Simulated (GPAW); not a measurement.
Runs of GPAW 26.7.0 on TiAl. It takes space group P-6m2 (No. 187, hexagonal). The conventional cell has a = 2.867 Å, b = 2.867 Å, c = 4.678 Å, α = 90.00°, β = 90.00°, γ = 120.00°. Around Ti (site symmetry -6m2) lie 6 Al at 2.87 Å and 6 Ti at 2.87 Å. Al (site symmetry -6m2) is surrounded by 6 Ti at 2.87 Å and 6 Al at 2.87 Å. The cell comes from a database or a generator and needn't be the stable form of this composition.

| task | level | potentials or basis | cell | k mesh | cutoff (eV) | optimizer | fmax | max steps | convergence | band path | gap on the mesh (eV) | pressure (GPa) | V0 of scaled cells (Å³/atom) | relaxed volume (Å³/atom) | B0 (GPa) |
| --- | --- | --- | --- | --- | --- | --- | --- | --- | --- | --- | --- | --- | --- | --- | --- |
| equation of state | LDA | the program's PAW data sets (release 1.2.1) made for this functional, pw | as given | 9 × 9 × 5 | 600 | - | - | - | - | - | - | - | (c) | - | 118 |
| relaxation of cell and atoms | PBEsol+D3 | PAW data sets generated in the run's folder for this functional, pw | relaxed | 9 × 9 × 5 | 600 | BFGS | 0.02 eV/Å | 60 | density=1e-05 forces=0.0001 | - | none | -0.1 | - | 15.68 | - |
| relaxation of cell and atoms | PBEsol+D4 | PAW data sets generated in the run's folder for this functional, pw | relaxed | 9 × 9 × 5 | 600 | BFGS | 0.02 eV/Å | 60 | density=1e-05 forces=0.0001 | - | none | 0.0 | - | (b) | - |
| band structure | LDA | the program's PAW data sets (release 1.2.1) made for this functional, pw | as given | 9 × 9 × 5 | 600 | - | - | - | - | GMKGALHA,LM,KH | - | -6.3 | - | - | - |
| relaxation of cell and atoms | PBEsol+D3(BJ)+ATM | PAW data sets generated in the run's folder for this functional, pw | relaxed | 9 × 9 × 5 | 600 | BFGS | 0.02 eV/Å | 60 | density=1e-05 forces=0.0001 | - | none | -0.1 | - | 15.63 | - |
| single point | PBEsol | PAW data sets generated in the run's folder for this functional, pw | as given | 11 × 11 × 6 | 600 | - | - | - | - | - | none | -3.0 | - | - | - |
| relaxation of cell and atoms | PBEsol | PAW data sets generated in the run's folder for this functional, pw | relaxed | 9 × 9 × 5 | 600 | BFGS | 0.02 eV/Å | 60 | density=1e-05 forces=0.0001 | - | none | 0.1 | - | 16.18 | - |
| band structure | PBEsol | PAW data sets generated in the run's folder for this functional, pw | as given | 9 × 9 × 5 | 600 | - | - | - | - | GMKGALHA,LM,KH | - | -3.0 | - | - | - |
| relaxation of cell and atoms | PBEsol+D3(BJ) | PAW data sets generated in the run's folder for this functional, pw | relaxed | 9 × 9 × 5 | 600 | BFGS | 0.02 eV/Å | 60 | density=1e-05 forces=0.0001 | - | none | -0.1 | - | (a) | - |
| optical spectrum | LDA | the program's PAW data sets (release 1.2.1) made for this functional, pw | as given | 9 × 9 × 5 | 400 | - | - | - | - | - | none | - | - | - | - |
| equation of state | PBEsol | PAW data sets generated in the run's folder for this functional, pw | as given | 11 × 11 × 6 | 600 | - | - | - | - | - | - | - | 16.27 | - | 112 |

Alike in all rows: no spin polarisation; smearing fermi-dirac 0.05 eV.

Task: Estimate the missing entries.

Result: (a) 15.52; (b) 15.97; (c) 15.76.

Caveats: the real-space grid changes only in steps as the cell moves (some runs); pairwise dispersion overbinds metals, which lowers pressure and volume (some runs); the cell was scaled at fixed shape and fractional positions, which overstates the stiffness of a crystal with free parameters, most of all of layers and chains (some runs); the intraband term hangs on this k mesh (some runs); the long-wavelength limit can be off by several per cent where d states take part (some runs).

A k mesh can miss the band edges.

A gap of «none» marks a metal or a gap under the smearing width.

Not every run made on this cell is shown here.

Time and hardware: 11 timed runs behind this (inputs of 2 atoms) took 31 s to 3.7 min of wall time each (median 69 s), on one thread of Arm Neoverse V1 or Arm Neoverse V2. Among them: PBEsol single point, 31 s; PBEsol band structure, 40 s; PBEsol cell relaxation, 42 s; PBEsol+D3(BJ) cell relaxation, 69 s; PBEsol+D3 cell relaxation, 70 s; PBEsol equation of state, 3 min. Each time covers all that its run computed. The hosts were shared with other jobs, which can slow a run.
